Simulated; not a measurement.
## Energy ranking of CoPdO₂ structures

Theory: DFT PBE, scalar-relativistic, plane waves, PAW. Settings: cutoff 420 eV, Γ-centred meshes spaced at most about 0.3 Å⁻¹, and about 0.25 Å⁻¹ or finer for metals (2π included), Gaussian smearing. Spin is collinear in cells that carry moments; the others ran without spin or lost their moments.

The zero of energy is the elements' standard structures at the same level (O₂ as a molecule); no fitted shifts are applied.

Temperature and zero-point effects are left out. Only the structures computed here compete, so a lower one can exist. In R-3m at 10.5 Å³/atom an odd number of electrons in the primitive cell allows no gap without spin; a larger cell or a magnetic state could open one. A magnetic state wasn't ruled out in cells without spin, among them R-3m at 10.5 Å³/atom. No Hubbard U is applied to the 3d shell of Co. The magnetic state reached may not be the lowest.

Invented guesses and database cells were relaxed alike, and ends that match in structure, energy and magnetic state were merged. ΔE counts from the first row. Coordination counts O atoms around Co and Pd (those within 1.25 times the shortest such distance or 1.15 times the sum of covalent radii; the shortest distance is added where it is long for a bond). The ends were matched against large subsets of the Crystallography Open Database and the Materials Project, so a missing match doesn't prove that a structure is unreported.

```
#                reached from                  type and space group  atoms  Å³/atom           coordination  ΔE (meV/atom)  gap on mesh (eV)           moments  in databases
1  a cell as deposited in COD           delafossite, R-3m (No. 166)      4     10.5             Co 6, Pd 2              0              0.00              none           COD
2          RbGdO2 type (R-3m)  layered alpha-NaFeO2, R-3m (No. 166)      4     10.8  Co 6, Pd 6 from 2.7 Å            349              0.00  parallel, 0.2 μB             -
3        MnNiTe2 type (P-3m1)                       P-3m1 (No. 164)      4     10.9  Co 6, Pd 6 from 2.8 Å            365              0.00  parallel, 0.4 μB             -
```

The lowest: Space group R-3m (No. 166), trigonal, a = 2.862 Å, c = 17.837 Å. Co has 6 O at 1.91 Å; Pd is surrounded by 2 O at 2.01 Å; O is surrounded by 3 Co at 1.91 Å and 1 Pd at 2.01 Å. Its energy over the elements is −0.84 eV/atom. It is a structure that the Crystallography Open Database (COD) lists.

```
Co Pd O
1.0
     1.43106    0.82622    5.94557
    -1.43106    0.82622    5.94557
     0.00000   -1.65244    5.94557
Co Pd O
1 1 2
Cartesian
  0.0000 0.0000 8.9184
  0.0000 0.0000 0.0000
  0.0000 0.0000 2.0127
  0.0000 0.0000 15.8240
```

The second: Space group R-3m (No. 166), trigonal, a = 2.779 Å, c = 19.329 Å. Co has 6 O at 1.89 Å; Pd is surrounded by 6 O at 2.74 Å and 6 Pd at 2.78 Å; around O lie 3 Co at 1.89 Å, 3 O at 2.56 Å and 3 Pd at 2.74 Å. Counting O atoms around Co and Pd, the first has Co 6, Pd 2 and the second has Co 6, Pd 6 from 2.7 Å. Cells relaxed within their symmetry can be saddle points. Some candidate types were left out of the draw beforehand, so a known form may be missing.
